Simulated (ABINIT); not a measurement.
## YN in ABINIT: the effect of functional

The system is YN.

```
CELL_PARAMETERS angstrom
0.00000 2.64799 2.64799
2.64799 0.00000 2.64799
2.64799 2.64799 0.00000
ATOMIC_POSITIONS crystal
Y 0.00000 0.00000 0.00000
N 0.25000 0.25000 0.25000
```

The cell comes from a database or a generator and needn't be the stable form of this composition.

Alike in all runs:

| Item | Value |
| --- | --- |
| Program | ABINIT 10.8.3 (patched build) |
| Task | band structure |
| k mesh | 9 × 9 × 9 |
| Occupations | fermi-dirac, width 0.05 eV |
| Spin | no spin polarisation |

| functional | potentials or basis | cutoff | gap on the mesh (eV) |
| --- | --- | --- | --- |
| LDA | JTH PAW LDA v2.0 | 707 eV | 2.01 |
| PBEsol | JTH PAW PBE v2.0 | 707 eV | 2.00 |
| r2SCAN | JTH PAW PBE v2.0 | 844 eV | 2.46 |
| TB-mBJ | JTH PAW LDA v2.0 | 844 eV | ? |

Task: What does the run with functional TB-mBJ give?

Result: gap on the mesh 3.53 eV.

Caveats: the constant c of TB-mBJ comes from the pseudo density here, which moves gaps by up to 0.3 eV between sets of potentials (some runs).

A k mesh can miss the band edges.

Runs at the PBE level aren't shown here.

Wall times with 2 atoms in the input: LDA band structure, 31 s; PBEsol band structure, 34 s; r2SCAN band structure, 2 min; TB-mBJ band structure, 4 min. They ran on one thread of AMD EPYC 9R45 (Zen 5). Launch command: `abinit run.abi > log 2>&1`. The times give a sense of scale, and aren't a controlled comparison. The hosts were shared with other jobs.
